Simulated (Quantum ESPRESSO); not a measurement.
# ZnCdSeS (P3m1) in Quantum ESPRESSO: notebook

Runs on ZnCdSeS. Level: LDA. Tasks: single point, equation of state.

Everything below comes from runs of Quantum ESPRESSO 7.5. Logs are shortened: lines on timing, memory, paths and dates and some standing lists are left out, and cuts for length are marked.

## Step 1: The crystal as given

It takes space group P3m1 (No. 156, trigonal). The conventional cell has a = 4.108 Å, b = 4.108 Å, c = 6.828 Å, α = 90.00°, β = 90.00°, γ = 120.00°. Around Cd (site symmetry 3m) lie 1 S at 2.56 Å and 3 Se at 2.62 Å. Around Se (site symmetry 3m) lie 1 Zn at 2.49 Å and 3 Cd at 2.62 Å. Zn (site symmetry 3m) has 3 S at 2.46 Å and 1 Se at 2.49 Å as nearest neighbours. Around S (site symmetry 3m) lie 3 Zn at 2.46 Å and 1 Cd at 2.56 Å.

The cell comes from a database or a generator and needn't be the stable form of this composition.

## Step 2: Single point, LDA, 23.44 Å³/atom

pw.in

```
&CONTROL
  calculation = 'scf'
  prefix = 'pwscf'
  outdir = './tmp'
  pseudo_dir = './pseudo'
  tstress = .true.
  disk_io = 'nowf'
/
&SYSTEM
  ibrav = 0
  nat = 4
  ntyp = 4
  ecutwfc = 56
  ecutrho = 448
  nbnd = 31
  occupations = 'smearing'
  smearing = 'fd'
  degauss = 0.00367493
/
&ELECTRONS
  conv_thr = 8d-10
  electron_maxstep = 120
  mixing_beta = 0.5
/
ATOMIC_SPECIES
Cd   112.4140 cd_lda_v1.uspp.F.UPF
Se    78.9710 se_lda_v1.uspp.F.UPF
Zn    65.3800 zn_lda_v1.uspp.F.UPF
S     32.0600 s_lda_v1.4.uspp.F.UPF
CELL_PARAMETERS angstrom
   4.0236723531    0.0000000000    0.0000000000
  -2.0118361766    3.4846024743    0.0000000000
   0.0000000000    0.0000000000    6.6882701156
ATOMIC_POSITIONS crystal
Cd     0.0000000000    0.0000000000    0.5169700000
Se     0.3333333333    0.6666666667    0.3535650000
Zn     0.3333333333    0.6666666667    0.9895030000
S      0.0000000000    0.0000000000    0.8919620000
K_POINTS automatic
8 8 4 0 0 0
```

Potentials or basis: GBRV 1.5 LDA.

On the command line:

```console
OMP_NUM_THREADS=1 mpirun -n 2 pw.x -nk 2 -in pw.in > pw.out
```

pw.out:

```text
This program is part of the open-source Quantum ESPRESSO suite
     for quantum simulation of materials; please cite
[... 6 lines left out ...]
     using ibrav=0 with symmetry is DISCOURAGED, use correct ibrav instead

     K-points division:     npool     =       2
     Subspace diagonalization in iterative solution of the eigenvalue problem:
     a serial algorithm will be used

     G-vector sticks info
     --------------------
     sticks:   dense  smooth     PW     G-vecs:    dense   smooth      PW
     Sum        1789     889    253               101461    35737    5637

     Using Slab Decomposition

     bravais-lattice index     =            0
     lattice parameter (alat)  =       7.6036  a.u.
     unit-cell volume          =     632.8288 (a.u.)^3
     number of atoms/cell      =            4
     number of atomic types    =            4
     number of electrons       =        44.00
     number of Kohn-Sham states=           31
     kinetic-energy cutoff     =      56.0000  Ry
     charge density cutoff     =     448.0000  Ry
     scf convergence threshold =      8.0E-10
     mixing beta               =       0.5000
     number of iterations used =            8  plain     mixing
     Exchange-correlation=  SLA  PZ   NOGX NOGC
                           (   1   1   0   0   0   0   0)

     celldm(1)=   7.603639  celldm(2)=   0.000000  celldm(3)=   0.000000
     celldm(4)=   0.000000  celldm(5)=   0.000000  celldm(6)=   0.000000

     crystal axes: (cart. coord. in units of alat)
               a(1) = (   1.000000   0.000000   0.000000 )
               a(2) = (  -0.500000   0.866025   0.000000 )
               a(3) = (   0.000000   0.000000   1.662230 )

     reciprocal axes: (cart. coord. in units 2 pi/alat)
               b(1) = (  1.000000  0.577350 -0.000000 )
               b(2) = (  0.000000  1.154701  0.000000 )
               b(3) = (  0.000000 -0.000000  0.601601 )

     PseudoPot. # 1 for Cd read from file:
     cd_lda_v1.uspp.F.UPF
     Pseudo is Ultrasoft + core correction, Zval = 12.0
     Generated by new atomic code, or converted to UPF format
     Using radial grid of  889 points,  6 beta functions with:
                l(1) =   0
                l(2) =   0
                l(3) =   1
                l(4) =   1
                l(5) =   2
                l(6) =   2
     Q(r) pseudized with  6 coefficients,  rinner =    1.000   1.000   1.000
                                                       1.000   1.000

     PseudoPot. # 2 for Se read from file:
     se_lda_v1.uspp.F.UPF
     Pseudo is Ultrasoft + core correction, Zval =  6.0
     Generated by new atomic code, or converted to UPF format
     Using radial grid of  877 points,  6 beta functions with:
                l(1) =   0
                l(2) =   0
                l(3) =   1
                l(4) =   1
                l(5) =   2
                l(6) =   2
     Q(r) pseudized with  8 coefficients,  rinner =    1.300   1.300   1.300
                                                       1.300   1.300

     PseudoPot. # 3 for Zn read from file:
     zn_lda_v1.uspp.F.UPF
     Pseudo is Ultrasoft, Zval = 20.0
     Generated by new atomic code, or converted to UPF format
     Using radial grid of  943 points,  6 beta functions with:
                l(1) =   0
                l(2) =   0
                l(3) =   1
                l(4) =   1
                l(5) =   2
                l(6) =   2
     Q(r) pseudized with  8 coefficients,  rinner =    1.100   1.100   1.100
                                                       1.100   1.100

     PseudoPot. # 4 for S  read from file:
     s_lda_v1.4.uspp.F.UPF
     Pseudo is Ultrasoft + core correction, Zval =  6.0
     Generated by new atomic code, or converted to UPF format
     Using radial grid of  907 points,  6 beta functions with:
                l(1) =   0
                l(2) =   0
                l(3) =   1
                l(4) =   1
                l(5) =   2
                l(6) =   2
     Q(r) pseudized with  8 coefficients,  rinner =    1.300   1.300   1.300
                                                       1.300   1.300

     atomic species   valence    mass     pseudopotential
     Cd               12.00   112.41400     Cd( 1.00)
     Se                6.00    78.97100     Se( 1.00)
     Zn               20.00    65.38000     Zn( 1.00)
     S                 6.00    32.06000     S ( 1.00)

      6 Sym. Ops. (no inversion) found

   Cartesian axes

     site n.     atom                  positions (alat units)
         1        Cd     tau(   1) = (   0.0000000   0.0000000   0.8593232  )
         2        Se     tau(   2) = (  -0.0000000   0.5773503   0.5877065  )
         3        Zn     tau(   3) = (  -0.0000000   0.5773503   1.6447819  )
         4        S      tau(   4) = (   0.0000000   0.0000000   1.4826463  )

     number of k points=    35  Fermi-Dirac smearing, width (Ry)=  0.0037
                       cart. coord. in units 2pi/alat
        k(    1) = (   0.0000000   0.0000000   0.0000000), wk =   0.0078125
        k(    2) = (   0.0000000   0.0000000   0.1504003), wk =   0.0156250
        k(    3) = (   0.0000000   0.0000000  -0.3008007), wk =   0.0078125
        k(    4) = (   0.0000000   0.1443376   0.0000000), wk =   0.0468750
        k(    5) = (   0.0000000   0.1443376   0.1504003), wk =   0.0468750
        k(    6) = (   0.0000000   0.1443376  -0.3008007), wk =   0.0468750
[... 27 lines left out ...]
        k(   34) = (  -0.1250000  -0.3608439   0.1504003), wk =   0.0937500
        k(   35) = (  -0.1250000  -0.5051815   0.1504003), wk =   0.0937500

     Dense  grid:   101461 G-vectors     FFT dimensions: (  54,  54,  90)

     Smooth grid:    35737 G-vectors     FFT dimensions: (  40,  40,  64)

     Initial potential from superposition of free atoms

     starting charge      43.4998, renormalised to      44.0000

     negative rho (up, down):  1.978E-02 0.000E+00
     Starting wfcs are   30 randomized atomic wfcs +    1 random wfcs

     Self-consistent Calculation

     iteration #  1     ecut=    56.00 Ry     beta= 0.50
     Davidson diagonalization with overlap
     ethr =  1.00E-02,  avg # of iterations =  5.4

     negative rho (up, down):  2.005E-02 0.000E+00

     total energy              =    -642.37756445 Ry
     estimated scf accuracy    <       1.62485218 Ry

     iteration #  2     ecut=    56.00 Ry     beta= 0.50
     Davidson diagonalization with overlap
     ethr =  3.69E-03,  avg # of iterations =  2.7
[... 19 lines left out ...]
     negative rho (up, down):  2.015E-02 0.000E+00

     total energy              =    -643.21460072 Ry
     estimated scf accuracy    <       0.00443421 Ry

     iteration #  5     ecut=    56.00 Ry     beta= 0.50
     Davidson diagonalization with overlap
     c_bands:  1 eigenvalues not converged
     ethr =  1.01E-05,  avg # of iterations =  6.0

     negative rho (up, down):  2.021E-02 0.000E+00

     total energy              =    -643.21557028 Ry
     estimated scf accuracy    <       0.00125938 Ry

     iteration #  6     ecut=    56.00 Ry     beta= 0.50
     Davidson diagonalization with overlap
     ethr =  2.86E-06,  avg # of iterations =  2.8
[... 51 lines left out ...]
     iteration # 12     ecut=    56.00 Ry     beta= 0.50
     Davidson diagonalization with overlap
     ethr =  1.38E-11,  avg # of iterations =  2.2

     negative rho (up, down):  2.029E-02 0.000E+00

     End of self-consistent calculation

          k = 0.0000 0.0000 0.0000 (  4477 PWs)   bands (ev):

  -118.5736 -73.2151 -73.2031 -73.2031  -7.0804  -6.3988  -1.9119  -1.9119
    -1.7498  -1.5571  -1.5571  -0.7313  -0.7313  -0.4074  -0.4062  -0.4062
     0.7870   4.7154   4.7154   5.6299   6.2156   6.2156   6.7090   8.5246
    11.6659  11.6659  11.9383  13.3677  13.3677  14.0659  15.5478

          k = 0.0000 0.0000 0.1504 (  4458 PWs)   bands (ev):

  -118.5736 -73.2150 -73.2031 -73.2031  -6.9993  -6.4939  -1.9121  -1.9121
    -1.8242  -1.5584  -1.5584  -0.7304  -0.7304  -0.5884  -0.4064  -0.4064
     1.4785   4.4507   4.7732   4.7732   6.1331   6.1331   7.5883   8.7268
    11.4399  11.7309  11.7309  13.0942  13.0942  13.5527  15.9214
[... 64 lines left out ...]
          k = 0.0000 0.4330-0.3008 (  4484 PWs)   bands (ev):

  -118.5736 -73.2150 -73.2032 -73.2031  -6.4428  -6.3204  -1.8119  -1.8017
    -1.6496  -1.4981  -1.4752  -0.6402  -0.6071  -0.4832  -0.3933  -0.3812
     1.2662   1.9379   3.9656   4.0780   4.3378   5.1023   8.7038   9.2078
    10.3671  11.5153  13.1310  13.7398  14.1282  14.3638  15.6107

          k = 0.0000-0.5774 0.0000 (  4462 PWs)   bands (ev):

  -118.5736 -73.2150 -73.2032 -73.2031  -6.4359  -6.2056  -1.7943  -1.7714
    -1.5713  -1.4748  -1.4191  -0.5973  -0.5783  -0.4217  -0.3811  -0.2741
     1.0507   2.0365   2.7676   3.5895   4.2256   5.3180   8.8475   9.5415
    10.5982  12.3662  12.3671  13.5754  13.9726  16.2028  16.4833

          k = 0.0000-0.5774 0.1504 (  4466 PWs)   bands (ev):

  -118.5736 -73.2150 -73.2032 -73.2031  -6.4048  -6.2288  -1.7931  -1.7899
    -1.6011  -1.4747  -1.3914  -0.5999  -0.5840  -0.4336  -0.3831  -0.2693
     0.9087   1.7604   3.3314   3.6992   4.4879   5.1515   8.5472   9.3065
    10.7142  11.6502  12.8352  13.1253  14.4486  15.5873  16.6534

          k = 0.0000-0.5774-0.3008 (  4464 PWs)   bands (ev):

  -118.5736 -73.2150 -73.2032 -73.2031  -6.3595  -6.2662  -1.8071  -1.7921
    -1.6300  -1.4747  -1.3653  -0.6013  -0.5897  -0.4482  -0.3849  -0.2674
     0.8329   1.5271   3.8361   4.1844   4.3454   4.9605   8.5729   8.9367
    10.2398  11.3045  13.5585  13.8896  14.2220  14.4778  16.3023

          k = 0.1250 0.2165 0.0000 (  4465 PWs)   bands (ev):

  -118.5736 -73.2150 -73.2032 -73.2031  -6.8607  -6.3015  -1.8593  -1.8224
    -1.6936  -1.5718  -1.5442  -0.7027  -0.6685  -0.4619  -0.4043  -0.3396
     1.1277   3.1614   3.9359   4.3804   5.3751   5.7258   8.4348   9.8515
    10.9317  11.8074  12.6314  12.8087  13.4830  13.7888  14.8116
[... 92 lines left out ...]
          k = 0.2500 0.5774-0.3008 (  4508 PWs)   bands (ev):

  -118.5736 -73.2150 -73.2032 -73.2032  -6.3071  -6.2276  -1.8443  -1.6885
    -1.6268  -1.5475  -1.2663  -0.5985  -0.5192  -0.4436  -0.4209  -0.1867
     0.9615   1.6564   2.7889   3.6388   4.4457   4.6252   9.5383   9.6821
    11.1425  11.5307  12.2784  13.2463  14.0697  15.1992  15.4936

          k = 0.0000-0.1443 0.1504 (  4461 PWs)   bands (ev):

  -118.5736 -73.2150 -73.2031 -73.2031  -6.9254  -6.4495  -1.8878  -1.8823
    -1.8009  -1.5688  -1.5556  -0.7260  -0.7073  -0.5676  -0.4093  -0.4066
     1.5522   3.8844   4.4643   4.5919   5.5834   5.9719   8.2118   9.2139
    11.3471  11.7449  12.0106  12.2761  13.4716  13.7914  15.2579

          k = 0.0000-0.2887 0.1504 (  4477 PWs)   bands (ev):

  -118.5736 -73.2150 -73.2032 -73.2031  -6.7341  -6.3450  -1.8373  -1.7997
    -1.7403  -1.5773  -1.5375  -0.7010  -0.6527  -0.5063  -0.4055  -0.4035
     1.6154   2.9374   3.5478   4.1948   5.1326   5.6115   8.9100   9.3615
    11.0422  11.7591  12.3395  12.6010  14.0029  14.2247  14.7128

          k = 0.0000-0.4330 0.1504 (  4479 PWs)   bands (ev):

  -118.5736 -73.2150 -73.2032 -73.2031  -6.5148  -6.2527  -1.8024  -1.7767
    -1.6320  -1.5019  -1.4983  -0.6486  -0.6018  -0.4520  -0.3923  -0.3288
     1.2157   2.1977   3.1297   3.8390   4.7731   5.2808   8.8095   9.2613
    10.6963  11.7047  12.8202  13.2253  13.9462  15.1863  15.6935

          k =-0.1250-0.3608 0.1504 (  4471 PWs)   bands (ev):

  -118.5736 -73.2150 -73.2032 -73.2032  -6.5840  -6.2779  -1.8324  -1.7328
    -1.6866  -1.5556  -1.4970  -0.6615  -0.6129  -0.4838  -0.4039  -0.3547
     1.4597   2.5107   3.2294   3.7088   4.9378   5.0572   9.2390   9.7584
    10.8414  11.8281  12.4288  12.6286  13.9445  14.4577  15.4351

          k =-0.1250-0.5052 0.1504 (  4489 PWs)   bands (ev):

  -118.5736 -73.2150 -73.2032 -73.2032  -6.4093  -6.2269  -1.8207  -1.7413
    -1.6082  -1.5080  -1.3851  -0.6049  -0.5797  -0.4393  -0.3963  -0.2569
     1.0484   1.8976   3.1336   3.5605   4.5591   4.7540   9.1480   9.7621
    10.6612  11.7381  12.2918  13.5667  14.2063  15.1356  16.0529

     the Fermi energy is     6.4923 ev

!    total energy              =    -643.21603594 Ry
     estimated scf accuracy    <          3.7E-10 Ry
     smearing contrib. (-TS)   =      -0.00000476 Ry
     internal energy E=F+TS    =    -643.21603118 Ry

     The total energy is F=E-TS. E is the sum of the following terms:
     one-electron contribution =    -531.41677637 Ry
     hartree contribution      =     285.02595650 Ry
     xc contribution           =    -118.25526758 Ry
     ewald contribution        =    -278.56994374 Ry

     convergence has been achieved in  12 iterations

     Computing stress (Cartesian axis) and pressure

     negative rho (up, down):  2.029E-02 0.000E+00
          total   stress  (Ry/bohr**3)                   (kbar)     P=      -23.73
  -0.00016638  -0.00000000   0.00000000          -24.47       -0.00        0.00
  -0.00000000  -0.00016638   0.00000000           -0.00      -24.47        0.00
   0.00000000   0.00000000  -0.00015110            0.00        0.00      -22.23

=------------------------------------------------------------------------------=
   JOB DONE.
=------------------------------------------------------------------------------=
```

Wall time 88 s (2 MPI ranks of Intel Xeon Platinum 8259CL at 2.50GHz (Skylake/Cascade Lake), shared host); peak memory 0.58 GiB.

What came out:

| Item | Value |
| --- | --- |
| Free energy | -8751.4000 eV |
| Pressure | -2.4 GPa |
| Band gap on the k mesh | 0.49 eV, direct |

## Step 3: Single point, LDA, 23.94 Å³/atom

pw.in, as its differences from that of step 2:

```diff
@@ -30,5 +30,5 @@
 CELL_PARAMETERS angstrom
-   4.0236723531    0.0000000000    0.0000000000
-  -2.0118361766    3.4846024743    0.0000000000
-   0.0000000000    0.0000000000    6.6882701156
+   4.0520090075    0.0000000000    0.0000000000
+  -2.0260045038    3.5091427369    0.0000000000
+   0.0000000000    0.0000000000    6.7353721612
 ATOMIC_POSITIONS crystal
```

Potentials or basis: GBRV 1.5 LDA.

On the command line:

```console
OMP_NUM_THREADS=1 mpirun -n 2 pw.x -nk 2 -in pw.in > pw.out
```

It took 89 s on 2 MPI ranks of Intel Xeon Platinum 8259CL at 2.50GHz (Skylake/Cascade Lake), shared host; peak memory 0.6 GiB.

It converged, with:

* Free energy: -8751.3681 eV
* Pressure: -3.6 GPa
* Band gap on the k mesh: 0.43 eV, direct

## Step 4: Single point, LDA, 24.44 Å³/atom

pw.in, as its differences from that of step 3:

```diff
@@ -30,5 +30,5 @@
 CELL_PARAMETERS angstrom
-   4.0520090075    0.0000000000    0.0000000000
-  -2.0260045038    3.5091427369    0.0000000000
-   0.0000000000    0.0000000000    6.7353721612
+   4.0799547803    0.0000000000    0.0000000000
+  -2.0399773902    3.5333444861    0.0000000000
+   0.0000000000    0.0000000000    6.7818244716
 ATOMIC_POSITIONS crystal
```

On the command line:

```console
OMP_NUM_THREADS=1 mpirun -n 2 pw.x -nk 2 -in pw.in > pw.out
```

Run time: 95 s. Hardware: 2 MPI ranks of Intel Xeon Platinum 8259CL at 2.50GHz (Skylake/Cascade Lake), shared host; peak memory 0.62 GiB.

Results (log left out):

```
Free energy            : -8751.3221 eV
Pressure               : -4.6 GPa
Band gap on the k mesh : 0.38 eV, direct
```

## Step 5: Single point, LDA, 24.94 Å³/atom

pw.in, as its differences from that of step 4:

```diff
@@ -30,5 +30,5 @@
 CELL_PARAMETERS angstrom
-   4.0799547803    0.0000000000    0.0000000000
-  -2.0399773902    3.5333444861    0.0000000000
-   0.0000000000    0.0000000000    6.7818244716
+   4.1075228786    0.0000000000    0.0000000000
+  -2.0537614393    3.5572191595    0.0000000000
+   0.0000000000    0.0000000000    6.8276490000
 ATOMIC_POSITIONS crystal
```

On the command line:

```console
OMP_NUM_THREADS=1 mpirun -n 2 pw.x -nk 2 -in pw.in > pw.out
```

Wall time 90 s (2 MPI ranks of Intel Xeon Platinum 8259CL at 2.50GHz (Skylake/Cascade Lake), shared host); peak memory 0.62 GiB.

The run converged. Its results:

| Item | Value |
| --- | --- |
| Free energy | -8751.2636 eV |
| Pressure | -5.6 GPa |
| Band gap on the k mesh | 0.32 eV, direct |

## Step 6: Single point, LDA, 25.44 Å³/atom

pw.in, as its differences from that of step 5:

```diff
@@ -30,5 +30,5 @@
 CELL_PARAMETERS angstrom
-   4.1075228786    0.0000000000    0.0000000000
-  -2.0537614393    3.5572191595    0.0000000000
-   0.0000000000    0.0000000000    6.8276490000
+   4.1347258096    0.0000000000    0.0000000000
+  -2.0673629048    3.5807775888    0.0000000000
+   0.0000000000    0.0000000000    6.8728665363
 ATOMIC_POSITIONS crystal
```

Potentials or basis: GBRV 1.5 LDA.

On the command line:

```console
OMP_NUM_THREADS=1 mpirun -n 2 pw.x -nk 2 -in pw.in > pw.out
```

It took 93 s on 2 MPI ranks of Intel Xeon Platinum 8259CL at 2.50GHz (Skylake/Cascade Lake), shared host; peak memory 0.64 GiB.

Results (log left out):

- Free energy: -8751.1940 eV
- Pressure: -6.4 GPa
- Band gap on the k mesh: 0.27 eV, direct

## Step 7: Single point, LDA, 25.94 Å³/atom

pw.in, as its differences from that of step 6:

```diff
@@ -30,5 +30,5 @@
 CELL_PARAMETERS angstrom
-   4.1347258096    0.0000000000    0.0000000000
-  -2.0673629048    3.5807775888    0.0000000000
-   0.0000000000    0.0000000000    6.8728665363
+   4.1615754309    0.0000000000    0.0000000000
+  -2.0807877154    3.6040300429    0.0000000000
+   0.0000000000    0.0000000000    6.9174967903
 ATOMIC_POSITIONS crystal
```

On the command line:

```console
OMP_NUM_THREADS=1 mpirun -n 2 pw.x -nk 2 -in pw.in > pw.out
```

Run time: 92 s. Hardware: 2 MPI ranks of Intel Xeon Platinum 8259CL at 2.50GHz (Skylake/Cascade Lake), shared host; peak memory 0.64 GiB.

It converged, with:

- Free energy: -8751.1147 eV
- Pressure: -7.1 GPa
- Band gap on the k mesh: 0.22 eV, direct

## Step 8: Single point, LDA, 26.44 Å³/atom

pw.in, as its differences from that of step 7:

```diff
@@ -30,5 +30,5 @@
 CELL_PARAMETERS angstrom
-   4.1615754309    0.0000000000    0.0000000000
-  -2.0807877154    3.6040300429    0.0000000000
-   0.0000000000    0.0000000000    6.9174967903
+   4.1880829954    0.0000000000    0.0000000000
+  -2.0940414977    3.6269862672    0.0000000000
+   0.0000000000    0.0000000000    6.9615584674
 ATOMIC_POSITIONS crystal
```

On the command line:

```console
OMP_NUM_THREADS=1 mpirun -n 2 pw.x -nk 2 -in pw.in > pw.out
```

Wall time 94 s (2 MPI ranks of Intel Xeon Platinum 8259CL at 2.50GHz (Skylake/Cascade Lake), shared host); peak memory 0.66 GiB.

It converged, with:

* Free energy: -8751.0269 eV
* Pressure: -7.8 GPa
* Band gap on the k mesh: 0.17 eV, direct

## Step 9: Equation of state, LDA

Potentials or basis: GBRV 1.5 LDA.

No new run: the results of the series are fitted here.

Results:

```yaml
Equilibrium_volume: "22.75 Å³/atom (rough: see the caveat)"
Bulk_modulus_at_fixed_shape_and_positions: 69 GPa (rough)
```

Energy against volume, from the lowest point:
| volume (Å³/atom) | energy (meV/atom) |
| --- | --- |
| 23.444 | 0.00 |
| 23.943 | 7.98 |
| 24.442 | 19.47 |
| 24.940 | 34.10 |
| 25.439 | 51.49 |
| 25.938 | 71.31 |
| 26.437 | 93.28 |

Caveat: the minimum lies near or beyond the end of the volumes run; the cell was scaled at fixed shape and fractional positions, which overstates the stiffness of a crystal with free parameters, most of all of layers and chains.
